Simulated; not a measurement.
## Notes on YbSi2Ni2

```yaml
crystal:
  lattice:
    - [-1.95369, 1.95369, 4.76550]
    - [1.95369, -1.95369, 4.76550]
    - [1.95369, 1.95369, -4.76550]
  atoms:
    - { symbol: Ni, position: [0.75000, 0.25000, 0.50000] }
    - { symbol: Ni, position: [0.25000, 0.75000, 0.50000] }
    - { symbol: Si, position: [0.37500, 0.37500, 0.00000] }
    - { symbol: Si, position: [0.62500, 0.62500, 0.00000] }
    - { symbol: Yb, position: [0.00000, 0.00000, 0.00000] }
```

Level: PBE, collinear spin; 420 eV; 6×6×6 Γ-centred mesh; gaussian occupations (width 0.1982 eV); the program, fixed geometry.

The state carries no moments; the state need not be the lowest.

Problem. Give the Bader charges.

Solution. Bader charges in e: Yb +1.41, Si -0.16, Ni -0.54. In the mean Yb gives up most and Ni takes most.

Problem. What is the formation energy?

Solution. -0.73 eV an atom against the elements' usual phases (free molecules for gases, crystals otherwise, with no correction for O₂ or N₂), so it is bound against them; other compounds may still compete. Relaxing would lower it.

Problem. Is there a gap?

Solution. It is a metal, with about 5.6 states/eV a cell as the mean within 0.25 eV of the Fermi level, mostly Yb f (40 %), Ni d (27 %) and Si p (16 %).

Problem. Which atom feels the largest force, and which way?

Solution. The largest is on Si3 (and as large on other atoms): 0.18 eV/Å, components (0.00, 0.00, -0.18). It makes 59° with the line to a nearest neighbour, Ni1 at 2.29 Å.

Origin: a database entry at a rescaled volume. Caveats: the input typed no starting moments; the k mesh is coarse if the cell is a metal; wide smearing; f levels without a U or exact exchange are poorly placed.

The run behind this (5 atoms in its input) needed 72 s of wall time on one thread (processor not recorded). The program was a development build.
